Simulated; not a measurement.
A zone-centre phonon calculation by perturbation theory of CdS from a database structure with the program, at the level PBEsol. Cell and atoms come from a relaxation with PBEsol.

```yaml
crystal:
  lattice:
    - [0.0, 2.9124499581, 2.9124499581]
    - [2.9124499581, 0.0, 2.9124499581]
    - [2.9124499581, 2.9124499581, 0.0]
  atoms:
    - { symbol: Cd, position: [0.0, 0.0, 0.0] }
    - { symbol: S, position: [0.25, 0.25, 0.25] }
kpoints:
  mp_grid: { grid: [6, 6, 6] }
hamiltonian:
  xc: pbesol
scf:
  occupations: { method: fixed }
phonons:
  method: dfpt
  dielectric: true
  qpoints: [[0, 0, 0]]
  rigid_motions: translations
```

The output follows, shortened, with numbered blanks.
```
Pseudopotential: Cd, paw, valence charge 20, recommended cutoff 420 eV (normal)
Pseudopotential: S, paw, valence charge 6, recommended cutoff 420 eV (normal)
Functional definition: PBEsol
Crystal: 2 atoms, lattice volume = 49.409 Å³
Basis set: ecut = 420 eV, 941 PW (Γ)
Bands: 17, of which v1, the nominal top of the filled ones, is band 13 counted from 1 (12 counted from 0)
[1]
WARN: field response: ε∞ stands inside a basis, on 8×8×8 points; the force constants stand on the 6×6×6 k-mesh, whose period is 10.31 times the interband length at k = (0.0000, 0.0000, 0.0000), direct gap 1.010 eV, under 14 […]
Free energy (F): -9070.220479 eV
Fermi energy:    6.865775 eV
--- Phonons (Γ-DFPT): 2 representative perturbations + reference, on 46 of 216 k-points ---
[2]
  ε∞ (high-frequency dielectric tensor):
        6.428804     0.000000     0.000000
        0.000000     6.428804     0.000000
        0.000000     0.000000     6.428804
  ε⁰ (static dielectric tensor: ions relaxed, cell fixed):
        9.896760     0.000000     0.000000
        0.000000     9.896760     0.000000
        0.000000     0.000000     9.896760
  ε⁰ − ε∞ (ionic part):
        3.467956     0.000000     0.000000
        0.000000     3.467956     0.000000
        0.000000     0.000000     3.467956
  Born effective charges Z* (e; rows j = field, columns β = displacement):
    site 0:
[3]
    site 1:
[4]
  ε∞ is read to err by 1.7e-2, Z* by 2.1e-2 e
  optical modes at Γ without the LO–TO term, one row a degenerate level:
      ω (cm⁻¹)  modes    IR ((D/Å)²/amu)
[5]
  optical modes at Γ + LO–TO along q̂ = [1.0000, 0.0000, 0.0000]:
      ω (cm⁻¹)  modes    IR ((D/Å)²/amu)
[6]
  optical modes at Γ + LO–TO along q̂ = [0.0000, 1.0000, 0.0000]: as above
  optical modes at Γ + LO–TO along q̂ = [0.0000, 0.0000, 1.0000]: as above
```

Question: Give the withheld lines. They hold the Born charges, the frequencies, the symmetry found.

Answer:
```
[1]
Symmetry: 24 space group operations
[2]
  Γ frequencies (cm⁻¹): 0.00 0.00 0.00 232.47 232.47 232.47
[3]
         2.16663    0.00000    0.00000
         0.00000    2.16663    0.00000
         0.00000    0.00000    2.16663
[4]
        -2.16663    0.00000    0.00000
         0.00000   -2.16663    0.00000
         0.00000    0.00000   -2.16663
[5]
        232.47      3            13.0245
[6]
        232.47      2             8.6830
        288.43      1             4.3415
```

The optical mode at Γ lies at 232 cm⁻¹ without the longitudinal term. With the long-range field the highest mode reaches 288 cm⁻¹. By the program's warning the force constants, and with them frequencies and ε⁰, aren't converged on this mesh. ε∞: 6.43 in all directions. With the ions relaxed, ε⁰ is 9.9 in all directions. Born charges, averaged over directions: Cd +2.17, S -2.17 e.

Command: `dft run input.yaml --threads 2 --pin off --max-ram 20275MiB --backend cpu --events-out ev --progress --plain --runs-dir out`. It took 14 s on 2 threads of AMD EPYC 7R13 Processor (Zen 3), with other jobs on the host, load about 2.7 per core; peak host memory 0.73 GiB.

No spin polarisation and no zero-point or thermal motion.

Spin-orbit coupling is left out.
